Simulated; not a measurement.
**AgBiSe2: settings compared**

Run with:

```bash
dft run input.yaml --threads 1 --pin off --max-ram 2560MiB --backend cpu --events-out ev --progress --plain --runs-dir out
```

input.yaml:

```yaml
crystal:
  lattice:
    - [7.02142688, 0.0, 0.0]
    - [5.78653768, 3.97697538, 0.0]
    - [5.78653768, 1.79677334, 3.5479604]
  atoms:
    - { symbol: Ag, position: [0.0, 0.0, 0.0] }
    - { symbol: Bi, position: [0.5, 0.5, 0.5] }
    - { symbol: Se, position: [0.26, 0.26, 0.26] }
    - { symbol: Se, position: [0.74, 0.74, 0.74] }
  symmetry: { tolerance: 0.0003 }
kpoints:
  mp_grid: { grid: [5, 5, 5], shift: [0, 0, 0] }
magnetization:
  spin_polarized: false
scf:
  occupations: { method: fermi_dirac, width: 0.0508 }
hamiltonian:
  pseudopotentials: { kind: paw }
  xc: r2scan
basis:
  ecutwfc: 500
output:
  forces: true
  stress: true
  eigenvalues: true
  write_density: true
  write_potential: true
  elf: true
  volumetric_format: npy
```

Origin of the cell: a database entry, scaled a little.

Output of this run (shortened):

```
Warning: crystal.lattice misses the space group found at crystal.symmetry.tolerance 3.0e-4 in a digit that the deck types, which is why this is a warning: making the lattice exact moves one o […]
basis.fft_grid_basis auto: the FFT boxes are laid along the combinations [[1, -1, 0], [0, 1, 0], [0, -1, 1]] of the cell's own vectors, 4.164, 7.021 and 4.164 Å long. The dense box has 32×54×32 points. […]
Pseudopotentials: kind: paw
Pseudopotential: Ag, paw, valence charge 19, recommended cutoff 500 eV (meta_gga), Ag.paw
Pseudopotential: Bi, paw, valence charge 15, recommended cutoff 500 eV (meta_gga), Bi.paw
Pseudopotential: Se, paw, valence charge 16, recommended cutoff 500 eV (meta_gga), Se.paw
Functional definition: r2SCAN
  exchange = r2scan_x(k0 = k0, k1 = k1, a1 = a1)
  correlation = r2scan_c
Crystal: 4 atoms, lattice volume = 99.073 Å³
Basis set: ecut = 500 eV, 2515 PW (Γ), FFT grids on a1−a2, a2, −a2+a3, exchange–correlation on 128×216×128 points (64 copies of the dense FFT grid, shifted against one another)
[… 13 lines left out …]
Initial density: superposition of atomic densities (neutral atoms: chi_scale 0, normalization atom), corrected by the library's trained network
Functional: x = r2scan, c = r2scan; τ floored in thin density (d = 2e-4 eV/Å³)
SCF iter   1: F=—  HF=-30972.406676 eV  Δρ=8.85e-3  dr2=1.36e-1  dr2_τ=8.98e-3  defer=1
SCF iter   2: F=—  HF=-30972.393787 eV  Δρ=3.61e-3  dr2=1.08e-2  dr2_τ=1.61e-3  defer=32
SCF iter   3: F=—  HF=-30972.394550 eV  Δρ=1.61e-3  dr2=2.42e-3  dr2_τ=7.77e-5  defer=32
SCF iter   4: F=—  HF=-30972.394767 eV  Δρ=3.49e-4  dr2=1.21e-4  dr2_τ=4.79e-6  defer=32
SCF iter   5: F=—  HF=-30972.394799 eV  Δρ=1.06e-4  dr2=1.30e-5  dr2_τ=6.89e-7  defer=32
SCF iter   6: F=—  HF=-30972.394816 eV  Δρ=4.19e-5  dr2=1.38e-6  dr2_τ=1.14e-7  defer=32
SCF iter   7: F=-30972.394817 eV  HF=-30972.394817 eV  Δρ=8.22e-6  dr2=7.24e-8  dr2_τ=1.46e-9
SCF 1 converged in 7 iterations: F = -30972.394817 eV  dr2 = 7.24e-8
SCF converged after 7 iterations
Free energy (F): -30972.394817 eV
Harris-Foulkes:  -30972.394817 eV  (|F-HF|=4.59e-9)
Internal energy: -30972.394616 eV  (E = F + TS)
E sigma→0 (E₀):  -30972.394716 eV
Entropy (-TS):   -0.000200 eV (-0.050 meV/atom)
Fermi energy:    10.830510 eV
--- Per-component energies (eV) ---
  E_band       = -1188.982487
  E_kinetic    = 1064.545062
  E_local      = -9105.465047  (includes V_loc(G=0)·N_el)
  E_nonlocal   = -542.889370
  E_hartree    = 4148.719467
  E_xc         = -515.093387
  E_vxc        = -629.183636  (∫ρ·V_xc dr)
  E_paw        = -18463.244005  (= ΣΔE_a)
  E_vpaw       = -313.140349  (= ΣTr[D̂ρ^β])
  E_aug_tail   = -0.000600  (compensation charges beyond the density's cutoff)
  E_vtau       = 39.712829  (kinetic-family band-sum trace: ∫τ·v_τ [+ j·A + Jᵃ·Aᵃ] dr)
  E_ewald      = -7555.803433
  E_core_change = -3.163304  (= ΣΔE_core)
  E_smearing   = -0.000200  (= −TS)
  Σ components = -30972.394817   (vs F -30972.394817, Δ=0.00e0)
--- Forces (eV/Å), atoms counted from 1 ---
  atom   1  Ag     0.000000    -0.000000     0.000000
  atom   2  Bi    -0.000000     0.000000    -0.000000
  atom   3  Se    -0.769265    -0.238864    -0.146781
  atom   4  Se     0.769265     0.238864     0.146781
  max |Σ_I F_I| component: 5.55e-17 eV/Å
--- Stress (GPa, compression-positive) ---
       -1.478425      -0.404131      -0.248337
       -0.404131      -0.302399      -0.077111
       -0.248337      -0.077111      -0.224297
  P = ⅓ Tr σ = -0.6684 GPa (-6.684 kbar)
```

The same input was run again with these changes:

1. `basis.ecutwfc` 500 → "400 eV"; `scf.lower_state_search` default → light; `scf.occupations.method` fermi_dirac → gaussian; `scf.occupations.width` 0.0508 → 0.2
2. `crystal.symmetry` { tolerance: 0.0003 } → { detect: false }
3. `scf.lower_state_search` default → "off"; `hamiltonian.xc` r2scan → pbe
4. `kpoints.mp_grid` misspelt as mp_gri; `scf.max_iter` default → 100

```json
{"run": "base", "end": "converged", "SCF iterations": "7", "P (GPa)": "-0.67", "max force component (eV/Å)": "0.769", "moment (μB)": "–", "ΔE(σ→0) (meV/atom)": "0"}
{"run": "1", "end": "converged", "SCF iterations": "7", "P (GPa)": "-0.67", "max force component (eV/Å)": "0.768", "moment (μB)": "–", "ΔE(σ→0) (meV/atom)": "2.64"}
{"run": "2", "end": "converged", "SCF iterations": "7", "P (GPa)": "-0.67", "max force component (eV/Å)": "0.769", "moment (μB)": "–", "ΔE(σ→0) (meV/atom)": "0.00"}
{"run": "3", "end": "converged", "SCF iterations": "6", "P (GPa)": "0.53", "max force component (eV/Å)": "0.593", "moment (μB)": "–", "ΔE(σ→0) (meV/atom)": "–"}
{"run": "4", "end": "input refused", "SCF iterations": "0", "P (GPa)": "–", "max force component (eV/Å)": "–", "moment (μB)": "–", "ΔE(σ→0) (meV/atom)": "–"}
```

Energies are compared only where functional, datasets, charge and starting cell are the same.

Caveats of the base run: no spin-orbit coupling, though heavy elements are present.

Run 1: the cutoff lies below the datasets' advice; the k mesh is coarse if the cell is a metal; wide smearing.

The base run ran for 17 s on 1 thread of Arm Neoverse V1 (shared host), peak memory 0.64 GiB, from the program's own first density.
